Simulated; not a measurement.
Runs of the program on LaSi3Ir. It takes space group I4mm (No. 107, tetragonal). The conventional cell has a = 4.278 Å, b = 4.278 Å, c = 9.830 Å, α = 90.00°, β = 90.00°, γ = 90.00°. Ir (site symmetry 4mm) is surrounded by 5 Si at 2.38 to 2.40 Å. La (site symmetry 4mm) has 12 Si at 3.15 to 3.34 Å and 5 Ir at 3.39 Å as nearest neighbours. Si (site symmetry 4mm) is surrounded by 1 Ir at 2.40 Å and 4 Si at 2.60 Å. Si (site symmetry 2mm) is surrounded by 2 Ir at 2.38 Å and 2 Si at 2.60 Å.

```tsv
level	cutoff (eV)	gap on the mesh (eV)	pressure (GPa)	relaxed volume (Å³/atom)
BLYP	420	none	0.0	19.33
PBE	420	none	0.0	(a)
RPBE	420	none	0.0	(b)
r2SCAN	500	none	0.0	18.14
LDA	420	none	0.0	17.47
revPBE	420	none	0.0	18.50
PBEsol	420	none	0.0	17.77
```

Alike in all rows: task relaxation of cell and atoms; potentials or basis built-in PAW; no spin polarisation; cell relaxed; k mesh 9 × 9 × 9; smearing fermi-dirac 0.05 eV.

Question: Fill in the values left out.

Answer: (a) 18.29; (b) 18.58.

Caveats: the plane-wave basis is chosen anew once the cell has moved, so the energies of steps on either side of that aren't comparable; the PAW data sets come from PBE, with cores solved anew for the run's functional, which leaves a small shift of forces and pressure (some runs); the magnetic or orbital state may not be the lowest (some runs).

A k mesh can miss the band edges, and the runs leave out spin-orbit coupling on Ir, La.

A gap of «none» marks a metal or a gap under the smearing width.

Wall-clock times with 5 atoms in the input: PBE cell relaxation, 31 s; PBEsol cell relaxation, 31 s; LDA cell relaxation, 32 s; RPBE cell relaxation, 36 s; BLYP cell relaxation, 38 s; revPBE cell relaxation, 39 s; r2SCAN cell relaxation, 56 s. They ran on 2 threads of Intel Xeon 6975P-C (Granite Rapids). Each time covers all that its run computed. The hosts were shared, so the times are rough. The program was a development build.
